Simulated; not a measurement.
# Bands of YOF

```xyz
6
Lattice="1.8985 1.0961 6.2967 -1.8985 1.0961 6.2967 0.0000 -2.1922 6.2967" Properties=species:S:1:pos:R:3 pbc="T T T"
Y     0.0000    0.0000    4.5563
Y     0.0000    0.0000   14.3337
O     0.0000    0.0000    2.2101
O     0.0000    0.0000   16.6799
F     0.0000    0.0000    7.0271
F     0.0000    0.0000   11.8629
```

Atoms are numbered in the order listed.

The cell comes from COD entry 2106385, which wasn't checked; take it as a given geometry.

Method: DFT, PBE, all-electron LAPW, scalar-relativistic.

Sampling and basis: a Γ-centred 8×8×8 k mesh, Fermi–Dirac smearing of 0.01 eV, basis error target 1 meV/atom, no spin polarisation.

Points in fractions of the reciprocal vectors of this cell: Γ (0, 0, 0), T (0.5, 0.5, 0.5), H2 (0.813, 0.187, 0.5), H0 (0.5, -0.187, 0.187), L (0.5, 0, 0), S0 (0.343, -0.343, 0), S2 (0.657, 0, 0.343), F (0.5, 0, 0.5). The path joins them by straight lines in the order Γ–T–H2–H0–L–Γ–S0–S2–F; legs that retrace an earlier one aren't tabulated. Energies are in eV from the top of the valence band.

(1) Is there a gap, and where are the band edges?

(2) List the levels between -5 and 5 eV at the symmetry points.

Answers

(1) 4.91 eV, direct at S0 (0.343, -0.343, 0).

(2) 
Γ: -4.29, -4.25 (×2), -3.54 (×2), -3.17, -1.63, -1.28 (×2), -0.88 (×2), -0.09
T: -4.13 (×2), -4.07, -3.64 (×2), -3.10, -1.78, -1.15 (×2), -1.07 (×2), -0.43
H2: -4.44, -4.18, -4.03, -3.15, -3.09, -2.92, -1.54, -1.19, -1.16, -0.64, -0.57, -0.02, 4.92
H0: -4.44, -4.18, -4.03, -3.15, -3.09, -2.92, -1.54, -1.19, -1.16, -0.64, -0.57, -0.02, 4.92
L: -4.41, -4.00, -3.97, -3.51, -3.18, -2.77, -1.47, -1.40, -1.15, -0.70, -0.38, -0.29
S0: -4.45, -4.12, -4.09, -3.13, -3.11, -2.91, -1.54, -1.20, -1.16, -0.62, -0.58, 0.00, 4.91
S2: -4.45, -4.12, -4.09, -3.13, -3.11, -2.91, -1.54, -1.20, -1.16, -0.62, -0.58, 0.00, 4.91
F: -4.74, -3.99, -3.94, -3.21, -3.04, -2.77, -1.59, -1.40, -1.31, -0.46, -0.39, -0.36

Timing: the run behind this (6 atoms in its input) took 60 s (wall time) on 2 threads of AMD EPYC 7R13 (Zen 3), with a peak memory of 0.89 GiB. Command: `dft run input.yaml --threads 2 --pin off --max-ram 6144MiB --backend cpu --events-out ev --progress --plain --runs-dir out`. The host was shared, so the time is rough. The program was a development build.
